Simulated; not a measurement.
VH: enthalpy against pressure

VH, Fm-3m, a = 3.944 Å. The structure is a Materials Project entry; whether it is the stable form wasn't checked. The program: PBE, PAW, 420 eV, Γ-centred 18×18×18 mesh on 2 atoms, Gaussian smearing 0.10 eV; no spin polarisation. Cell and atoms are relaxed at each pressure, and no other structure is tried, so the rows at high pressure may lie past a change of phase. y is the enthalpy over the state at zero pressure; there V0 = 7.666 Å³/atom. The pressures are the targets, met within 0.05 GPa.

| P (GPa) | y (eV/atom) |
| --- | --- |
| -1.0 | -0.0480 |
| 0.0 | 0.0000 |
| 1.0 | 0.0477 |
| 4.0 | 0.1895 |
| 12.0 | ? |
| 25.0 | 1.1326 |
| 50.0 | 2.1718 |
| 90.0 | 3.7003 |

Q: Fit y = c1 P + c2 P² + c3 P³ to the other rows, say what c1 and c2 mean, and predict the missing value.

A: Least squares on the rows shown. y = 0.047543 P − 9.5679×10⁻⁵ P² + 2.6942×10⁻⁷ P³. Since dH/dP = V, c1 is V0: 0.047543 eV/GPa × 160.2 = 7.616 Å³ against 7.666; c2 = −V0/(2B0) gives B0 = 248 GPa, where a Birch–Murnaghan fit to the volumes of the same runs (not shown) gives 198 GPa: a cubic over this range folds the higher terms into c2. At P = 12.0 the fit asked for gives 0.5572 eV/atom. The run gave 0.5582 eV/atom, so the fit is 0.0010 eV/atom too low, 0.027 % of the span of the series, against an rms of 0.0004 eV/atom on the fitted rows. With a term in P⁴ added, a fit to the same known rows predicts 0.5583 eV/atom, so most of the miss is curvature that the known rows already hold.

The mesh isn't the same in all rows (18×18×18, 20×20×20).

Cost: 8 of the runs behind this (inputs of 2 atoms) took 3.9 to 16 s of wall time each (median 14 s), on 1 to 2 threads of Arm Neoverse V2 (where recorded). Among them: PBE cell relaxation, 3.9 s on 2 threads. Some hosts were shared, so the times are rough. The program was a development build.
